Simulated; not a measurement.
Input and command of a calculation (plane waves; scalar-relativistic PAW potentials unless the input names others):

```yaml
crystal:
  lattice:
    - [1.7613386954, 1.0169093699, 9.6905766277]
    - [-1.7613386954, 1.0169093699, 9.6905766277]
    - [0.0, -2.0338187399, 9.6905766277]
  atoms:
    - { symbol: Sc, position: [0.210470181, 0.210470181, 0.210470181] }
    - { symbol: Sc, position: [0.789529819, 0.789529819, 0.789529819] }
    - { symbol: Cl, position: [0.401154236, 0.401154236, 0.401154236] }
    - { symbol: Cl, position: [0.598845764, 0.598845764, 0.598845764] }
basis:
  ecutwfc: 420
kpoints:
  mp_grid: { grid: [18, 18, 18] }
hamiltonian:
  xc: pbe
scf:
  occupations: { method: gaussian, width: 0.1 }
  convergence: { dr2_threshold: 1.0e-14 }
  max_iter: 80
output:
  forces: true
  eigenvalues: true
  stress: true
```

```bash
dft run input.yaml --threads 1 --pin off --max-ram 2560MiB --backend cpu --events-out ev --progress --plain --runs-dir out
```

Abridged log:
```
Pseudopotentials: kind: paw
Pseudopotential: Sc, paw, valence charge 11, recommended cutoff 420 eV (normal)
Pseudopotential: Cl, paw, valence charge 7, recommended cutoff 420 eV (normal)
Functional definition: PBE
Crystal: 4 atoms, lattice volume = 104.142 Å³
Basis set: ecut = 420 eV, 2043 PW (Γ), FFT grids on a1−a3, a2−a3, a3, exchange–correlation on 48×48×144 points (8 copies of the dense FFT grid, shifted against one another)
Bands: 22, of which v1, the nominal top of the filled ones, is band 18 counted from 1 (17 counted from 0)
Symmetry: 12 space group operations
Space group: R-3m (ITA 166), of the structure as read, at distance tolerance 4.7e-5 Å
k-points: 580 of 5832
Initial density: superposition of atomic densities (neutral atoms: chi_scale 0, normalization atom), corrected by the library's trained network
Initial wavefunctions: pseudopotential atomic-orbital guess
Functional: x = pbe(κ = 0.804, μ = 0.21951497), c = pbe(β = 0.06672455)
SCF iter   1: F=—  HF=-6436.267307 eV  |F-HF|=—  |Δ(HF+E_count)|=         —  Δρ=1.89e-3  dr2=6.20e-3  ethr=1.77e-3  ⟨swp⟩=4.1  Hψ=56086  notcnv=0
SCF iter   2: F=—  HF=-6436.267574 eV  |F-HF|=—  |Δ(HF+E_count)|=   2.67e-4  Δρ=7.78e-4  dr2=7.53e-4  ethr=1.72e-5  ⟨swp⟩=2.2  Hψ=22566  notcnv=0
SCF iter   3: F=—  HF=-6436.267590 eV  |F-HF|=—  |Δ(HF+E_count)|=   1.62e-5  Δρ=4.86e-4  dr2=5.15e-4  ethr=2.09e-6  ⟨swp⟩=2.0  Hψ=22189  notcnv=0
SCF iter   4: F=—  HF=-6436.267486 eV  |F-HF|=—  |Δ(HF+E_count)|=   1.03e-4  Δρ=1.52e-4  dr2=6.31e-5  ethr=1.43e-6  ⟨swp⟩=2.0  Hψ=21982  notcnv=0
SCF iter   5: F=—  HF=-6436.267493 eV  |F-HF|=—  |Δ(HF+E_count)|=   6.89e-6  Δρ=5.23e-5  dr2=3.92e-6  ethr=1.75e-7  ⟨swp⟩=2.0  Hψ=17328  notcnv=0
SCF iter   6: F=—  HF=-6436.267492 eV  |F-HF|=—  |Δ(HF+E_count)|=   1.37e-6  Δρ=2.36e-5  dr2=6.92e-7  ethr=1.09e-8  ⟨swp⟩=2.0  Hψ=20776  notcnv=0
SCF iter   7: F=—  HF=-6436.267492 eV  |F-HF|=—  |Δ(HF+E_count)|=   2.67e-7  Δρ=1.13e-5  dr2=1.04e-7  ethr=1.92e-9  ⟨swp⟩=2.0  Hψ=17407  notcnv=0
SCF iter   8: F=—  HF=-6436.267492 eV  |F-HF|=—  |Δ(HF+E_count)|=   2.73e-8  Δρ=5.15e-6  dr2=1.22e-8  ethr=2.88e-10  ⟨swp⟩=2.2  Hψ=20617  notcnv=0
SCF iter   9: F=—  HF=-6436.267492 eV  |F-HF|=—  |Δ(HF+E_count)|=   2.11e-8  Δρ=2.12e-6  dr2=1.58e-9  ethr=3.39e-11  ⟨swp⟩=2.0  Hψ=17956  notcnv=0
SCF iter  10: F=—  HF=-6436.267492 eV  |F-HF|=—  |Δ(HF+E_count)|=   4.95e-9  Δρ=6.07e-7  dr2=1.33e-10  ethr=4.39e-12  ⟨swp⟩=2.0  Hψ=17628  notcnv=0
SCF iter  11: F=—  HF=-6436.267492 eV  |F-HF|=—  |Δ(HF+E_count)|=  3.93e-10  Δρ=1.22e-7  dr2=1.13e-11  ethr=3.70e-13 (applied; sched 1.00e-12)  ⟨swp⟩=2.1  Hψ=18965  notcnv=0
SCF iter  12: F=—  HF=-6436.267492 eV  |F-HF|=—  |Δ(HF+E_count)|=  1.27e-11  Δρ=4.43e-8  dr2=1.29e-12  ethr=3.14e-14 (applied; sched 1.00e-12)  ⟨swp⟩=2.0  Hψ=22174  notcnv=0
SCF iter  13: F=—  HF=-6436.267492 eV  |F-HF|=—  |Δ(HF+E_count)|=  1.82e-12  Δρ=1.42e-8  dr2=3.49e-13  ethr=3.59e-15 (applied; sched 1.00e-12)  ⟨swp⟩=2.0  Hψ=22205  notcnv=0
SCF iter  14: F=—  HF=-6436.267492 eV  |F-HF|=—  |Δ(HF+E_count)|=  1.82e-12  Δρ=6.37e-9  dr2=8.28e-14  ethr=9.69e-16 (applied; sched 1.00e-12)  ⟨swp⟩=2.9  Hψ=22148  notcnv=0
SCF iter  15: F=—  HF=-6436.267492 eV  |F-HF|=—  |Δ(HF+E_count)|=    0.00e0  Δρ=1.93e-9  dr2=1.01e-14  ethr=2.30e-16 (applied; sched 1.00e-12)  ⟨swp⟩=2.1  Hψ=16915  notcnv=0
SCF iter  16: F=-6436.267492 eV  HF=-6436.267492 eV  |F-HF|=1.82e-12  |Δ(HF+E_count)|=  1.82e-12  Δρ=6.60e-10  dr2=1.13e-15  ethr=1.00e-12  ⟨swp⟩=3.0  Hψ=29994  notcnv=0
SCF 1 converged in 16 iterations: F = -6436.267492 eV  dr2 = 1.13e-15
SCF converged after 16 iterations
Free energy (F): -6436.267492 eV
Harris-Foulkes:  -6436.267492 eV  (|F-HF|=1.82e-12)
Internal energy: -6436.220736 eV  (E = F + TS)
E sigma→0 (E₀):  -6436.244114 eV
Entropy (-TS):   -0.046755 eV (-11.689 meV/atom)
Fermi energy:    6.311340 eV
--- Forces (eV/Å), atoms counted from 1 ---
  atom   1  Sc     0.00000000     0.00000000     0.00052121
  atom   2  Sc     0.00000000     0.00000000    -0.00052121
  atom   3  Cl     0.00000000     0.00000000    -0.00095364
  atom   4  Cl     0.00000000     0.00000000     0.00095364
--- Stress (GPa, compression-positive) ---
        0.010641       0.000000       0.000000
        0.000000       0.010641       0.000000
        0.000000       0.000000       0.024320
  P = ⅓ Tr σ = 0.0152 GPa (0.152 kbar)
```

One setting here is needlessly strict: a threshold far tighter than needed (scf.convergence.dr2_threshold: not typed → 1e-14). It leaves the result as it was and can only cost iterations: the run converged in 16 SCF iterations with an energy at zero smearing within 0.01 meV/atom of the reference's, pressure 0.02 GPa, largest force 0.001 eV/Å, no gap on the mesh. A reference run on usual settings, whose relaxation ended at this geometry, converged, and the end of its own relaxation has pressure 0.02 GPa, largest force 0.001 eV/Å, no gap on the mesh.

The run took 110 s on 1 thread of Arm Neoverse V1, with other jobs on the host, peak memory 1.1 GiB.